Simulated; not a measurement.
BaCo2As2:

```
Ba As Co
1.0
    -2.00097    2.00097    6.19561
     2.00097   -2.00097    6.19561
     2.00097    2.00097   -6.19561
Ba As Co
1 2 2
Cartesian
  0.0000 0.0000 0.0000
  0.0000 0.0000 4.2492
  0.0000 0.0000 8.1420
  2.0010 0.0000 3.0978
  0.0000 2.0010 3.0978
```

The cell is a database's computed one.

```yaml
Program: an electronic-structure code
Task: relaxation of cell and atoms
Functional: PBE
Potentials_or_basis: built-in PAW
Cutoff: "420 eV (not typed: the program's choice for these potentials)"
k_mesh: 9 × 9 × 9
Occupations: fermi-dirac, width 0.05 eV
Spin: collinear spin, ferromagnetic start
Starting_moments: "[0.0, 0.0, 0.0, 2.0, 2.0] μB"
```

At the start: volume 19.85 Å³/atom.

Q: Where does the relaxation end?

A: It ends after 6 steps and the volume is 19.83 Å³/atom (-0.1 %); space group I4/mmm (No. 139, to 0.05 Å); moment 0.99 μB per cell.

The path:
```
step  energy change (eV)  largest force (eV/Å)  volume (Å³)
   1              0.0000                0.5570        99.23
   2             -0.0247                0.1333        98.38
   3             -0.0299                0.0101        99.06
   4             -0.0305                0.0135        99.20
   5             -0.0306                0.0025        99.13
   6             -0.0307                0.0024        99.13
```

Final structure:
```cif
data_structure
_symmetry_space_group_name_H-M 'P 1'
_symmetry_Int_Tables_number 1
_cell_length_a 6.8970
_cell_length_b 6.8970
_cell_length_c 6.8970
_cell_angle_alpha 146.577
_cell_angle_beta 146.577
_cell_angle_gamma 47.990
_cell_volume 99.13
loop_
_atom_site_label
_atom_site_type_symbol
_atom_site_fract_x
_atom_site_fract_y
_atom_site_fract_z
_atom_site_occupancy
Ba1 Ba 0.00000 0.00000 0.00000 1
As1 As 0.34688 0.34688 0.00000 1
As2 As 0.65312 0.65312 0.00000 1
Co1 Co 0.25000 0.75000 0.50000 1
Co2 Co 0.75000 0.25000 0.50000 1
```

Caveat: the plane-wave basis is chosen anew once the cell has moved, so the energies of steps on either side of that aren't comparable.

The PBE cell relaxation behind this (5 atoms in its input) took 44 s on 2 threads of AMD EPYC 9R45 (Zen 5), with a peak memory of 0.8 GiB. Command: `dft run input.yaml --threads 2 --pin off --max-ram 5632MiB --backend cpu --events-out ev --progress --plain --runs-dir out`. The host was shared, so the time is rough. The program was a development build.
